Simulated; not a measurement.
All numbers below come from DFT PBE, scalar-relativistic, plane waves, PAW. All cells share a 420 eV cutoff and Γ-centred k meshes spaced at most about 0.3 Å⁻¹ (2π included). No spin polarisation.

These are static total energies at zero pressure.

Two relaxed structures of Rb2PdC2:

1.

```
Rb Pd C
1.0
     5.70339    0.00000    0.00000
    -2.85169    4.93928    0.00000
     0.00000    0.00000    5.21014
Rb Pd C
2 1 2
Direct
  0.33333 0.66667 0.50000
  0.66667 0.33333 0.50000
  0.00000 0.00000 0.00000
  0.00000 0.00000 0.37798
  0.00000 0.00000 0.62202
```

2.

```
Rb Pd C
1.0
     5.46274    0.00000    0.00000
    -2.73137    4.73087    0.00000
     0.00000    0.00000    5.29012
Rb Pd C
2 1 2
Cartesian
  0.0000 3.1539 1.4761
  2.7314 1.5770 3.8140
  0.0000 0.0000 0.0000
  0.0000 0.0000 2.0094
  0.0000 0.0000 3.2807
```

Question: Which is lower in energy, and by how much?

Answer: Cell 2 is lower, by 131 meV/atom. Cell 1 has space group P6/mmm (No. 191), 29.4 Å³/atom and a gap of 1.38 eV on its mesh; cell 2 has space group P-3m1 (No. 164), 27.3 Å³/atom and a gap of 1.54 eV. Counting C atoms around Pd and Rb (those within 1.25 times the shortest such distance or 1.15 times the sum of covalent radii, 1.27 where that leaves under three; a plus sign parts nearer from farther groups), cell 1 has Rb 6, Pd 2 and cell 2 has Rb 3+3, Pd 2. Cell 1 and cell 2 both hold C–C pairs. The denser one is the lower, and pressure would at first widen the difference. Origin: cell 1, invented; cell 2, reached from a cell as deposited in COD, among other starts.

Kohn–Sham gaps at this level usually fall short of measured ones. Cells relaxed within their symmetry can be saddle points.
